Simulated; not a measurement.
# Stress against strain in MoS$_{2}$

```
CELL_PARAMETERS angstrom
1.58150 0.91308 6.12333
-1.58150 0.91308 6.12333
0.00000 -1.82616 6.12333
ATOMIC_POSITIONS crystal
Mo 0.00000 0.00000 0.00000
S 0.74840 0.74840 0.74840
S 0.58490 0.58490 0.58490
```

Atoms are numbered in the order listed.

The geometry is COD entry 9007661, unchecked; take it as a test cell.

The calculation used DFT, PBEsol, all-electron LAPW, scalar-relativistic.

Numerical set-up: a Γ-centred 13×13×13 k mesh, Fermi–Dirac smearing of 0.05 eV, basis error target 0.5 meV/atom, no spin polarisation.

The strain is applied along the Cartesian axes of the cell as listed (the other components stay zero). Fractional coordinates are held (clamped ions).

σ is the change of stress from the unstrained cell, whose pressure is 4.25 GPa (positive in compression); in σ tension is positive, so slopes are stress–strain coefficients at that pressure.

Only quantities that a quadratic follows smoothly over the whole series are listed; rougher ones are left out.

```csv
εxx = εyy,σzz (GPa),σxx (GPa)
-0.0300,-8.67,-12.72
-0.0200,-5.48,-8.09
-0.0100,-2.60,-3.86
0.0000,0.00,0.00
0.0200,4.45,6.70
0.0300,6.34,9.59
```

Fit the series and read off the stiffness at zero strain.

Least-squares fits y = p0 + p1 x + p2 x² to the rows give σzz (GPa): p1 = 250, p2 = -1300; σxx (GPa): p1 = 371, p2 = -1800. So C13 + C23 = 250 GPa and C11 + C12 = 371 GPa, for these axes.

One run, at εxx = εyy = 0.0100, is withheld. Predict its row.

The fits give 2.38, 3.55; the run gave 2.34, 3.51.

Timing: 7 timed runs behind this (inputs of 3 atoms) took 2.6 to 4 min of wall time each (median 2.9 min), on one thread of Arm Neoverse V2 or Intel Xeon Platinum 8488C (Sapphire Rapids). Launch command: `dft run input.yaml --threads 1 --pin off --max-ram 6144MiB --backend cpu --events-out ev --progress --plain --runs-dir out`. The hosts were shared, and the program was a development build.
